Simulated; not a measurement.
A run of the program:

Contents of input.yaml:

```yaml
crystal:
  lattice:
    - [4.0873575233, 0.0, 0.0]
    - [0.0, 4.0873575233, 0.0]
    - [0.0, 0.0, 4.0873575233]
  atoms:
    - { symbol: Tl, position: [0.5, 0.5, 0.5] }
    - { symbol: Ni, position: [0.0, 0.0, 0.0], spin: 1.0 }
    - { symbol: F, position: [0.0, 0.0, 0.5] }
    - { symbol: F, position: [0.0, 0.5, 0.0] }
    - { symbol: F, position: [0.5, 0.0, 0.0] }
hamiltonian:
  xc: pbe
  pseudopotentials: { kind: paw }
magnetization:
  spin_polarized: true
kpoints:
  mp_grid: { grid: [7, 7, 7] }
scf:
  occupations: { method: fermi_dirac, width: 0.05 }
output:
  forces: true
  stress: true
  eigenvalues: true
```

Potentials or basis: built-in PAW.

Command:

```bash
$ dft run input.yaml --threads 2 --pin off --max-ram 5120MiB --backend cpu --events-out ev --progress --plain --runs-dir out
```

Hardware: 2 threads of Arm Neoverse V1, on a shared host.

Problem. How long does it take, and how much memory?

Solution. Wall time 5.8 s on 2 threads of Arm Neoverse V1 (shared host), peak memory 0.39 GiB. Counts: scf iterations 15, plane waves 1357, k points 20, bands 32.
